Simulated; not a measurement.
# NbRh: single point with PBE

NbRh:

```
Rh Nb
1.0
     2.84200    0.00000    0.00000
     0.00000    2.84200    0.00000
     0.00000    0.00000    3.80900
Rh Nb
1 1
Direct
  0.50000 0.50000 0.50000
  0.00000 0.00000 0.00000
```

```yaml
Program: an electronic-structure code
Task: single point
Functional: PBE
Potentials_or_basis: built-in PAW
Cutoff: "420 eV (not typed: the program's choice for these potentials)"
k_mesh: 9 × 9 × 7
Occupations: fermi-dirac, width 0.05 eV
Spin: no spin polarisation
```

| Quantity | Value |
| --- | --- |
| Pressure | 7.3 GPa |
| Band gap on the k mesh | none (metal or under the smearing width) |

Stress tensor (GPa, compression positive):
```
6.03 0.00 0.00
0.00 6.03 0.00
0.00 0.00 9.70
```

Levels at points of the mesh, in eV from the Fermi level:
| k point | band 12 | band 13 | band 14 | band 15 | band 16 | band 17 | band 18 | band 19 |
| --- | --- | --- | --- | --- | --- | --- | --- | --- |
| (0.00, 0.00, 0.00) | -2.26 | -2.26 | -0.93 | -0.70 | 1.21 | 4.17 | 4.17 | 4.41 |

Run time: 2.2 s on 2 threads of Intel(R) Xeon(R) Processor @ 2.70GHz, with other jobs on the host, peak memory 0.34 GiB.
